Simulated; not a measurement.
# GaP under pressure: fit and missing row

GaP, P6_3mc, a = 3.842 Å, c = 6.337 Å. This isn't the usual stable structure of the compound. The program: r2SCAN, PAW, 500 eV, Γ-centred 12×12×4 mesh on 4 atoms, Gaussian smearing 0.02 eV; no spin polarisation. Cell and atoms are relaxed at each pressure, and no other structure is tried; the real crystal is known to change phase within this range, so the rows at high pressure are metastable.

```tsv
V (Å³/atom)	P (GPa)
?	90.01
14.974	49.99
16.742	25.01
18.170	11.99
19.421	4.01
20.034	0.97
20.248	0.02
20.481	-0.96
```

Q: Take V0 = 20.248 Å³/atom, count pressures from its P0 = 0.02 GPa, fit the third-order Birch–Murnaghan form to the other rows, and predict the missing volume.

A: With the Eulerian strain f = ½[(V0/V)^(2/3) − 1] and y = (P − P0)/[3f(1 + 2f)^(5/2)], the form is the line y = B0 + 1.5 B0 (B0′ − 4) f. Rows (f, y): 0.11141, 90.4; 0.06757, 89.8; 0.03743, 89.0; 0.01410, 88.0; 0.00355, 87.6; -0.00380, 87.6. Means f = 0.03838, y = 88.733; Σ(Δf)² = 0.009768, ΣΔfΔy = 0.2577; the slope is their ratio. y = 87.72 + 26.38 f GPa, so B0 = 87.7 GPa and B0′ = 4 + 2 × (26.38)/(3 × 87.72) = 4.20. P = 90.01 GPa is met at f = 0.16179 (y = 91.99), so V = V0 (1 + 2f)^(−3/2) = 13.297 Å³/atom. The run gave 13.238 Å³/atom, so the fit is 0.059 Å³/atom too high, 0.81 % of the span of the series, against an rms of 0.005 Å³/atom on the fitted rows. The row lies outside the fitted range. The points of y bend away from a line: a fourth-order term fitted to them gives P = 90.29 GPa at this row's volume (the line 91.83, the run 90.01). The records add, with no proof that it causes the miss: the gap is closed there and open in the run one row up.

Where the gap has closed, the smearing of 0.02 eV or less is narrow for a metal on this mesh. The mesh isn't the same in all rows (12×12×4, 12×12×6).

Cost: 14 of the runs behind this (inputs of 4 atoms) needed 32 s to 2.5 min of wall time each (median 63 s), on one thread of Arm Neoverse V1 or Intel Xeon 6975P-C (Granite Rapids). Among them: r2SCAN cell relaxation, 32 s. Launch command: `dft run input.yaml --threads 1 --pin off --max-ram 2560MiB --backend cpu --events-out ev --progress --plain --runs-dir out`. The hosts were shared with other jobs. The program was a development build.
